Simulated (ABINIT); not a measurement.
The system is LuAs.

```
Lu As
1.0
     0.00000    2.83819    2.83819
     2.83819    0.00000    2.83819
     2.83819    2.83819    0.00000
Lu As
1 1
Direct
  0.50000 0.50000 0.50000
  0.00000 0.00000 0.00000
```

The cell is a database's computed one.

Program: ABINIT 10.8.3 (patched build). Alike in all runs: no spin polarisation; cell as given; smearing fermi-dirac 0.05 eV. Hardware: 1 thread of Arm Neoverse V1, with other jobs on the host.

Order these runs on this cell by their wall time, lowest first.
A. task single point; level r2SCAN; potentials or basis JTH PAW PBE v2.0; k mesh 3 × 3 × 3; cutoff (eV) 762; fine-grid cutoff 1360.57 eV; mesh quality coarse
B. task single point; level LDA; potentials or basis JTH PAW LDA v2.0; k mesh 3 × 3 × 3; cutoff (eV) 626; fine-grid cutoff 1224.51 eV; mesh quality coarse
C. task band structure; level BLYP; potentials or basis JTH PAW PBE v2.0; k mesh 8 × 8 × 8; cutoff (eV) 626; fine-grid cutoff 1224.51 eV; mesh quality not flagged

B (15 s), A (100 s), C (280 s).

Caveats: some runs use coarse meshes.

Runs at the PBE level aren't shown here.
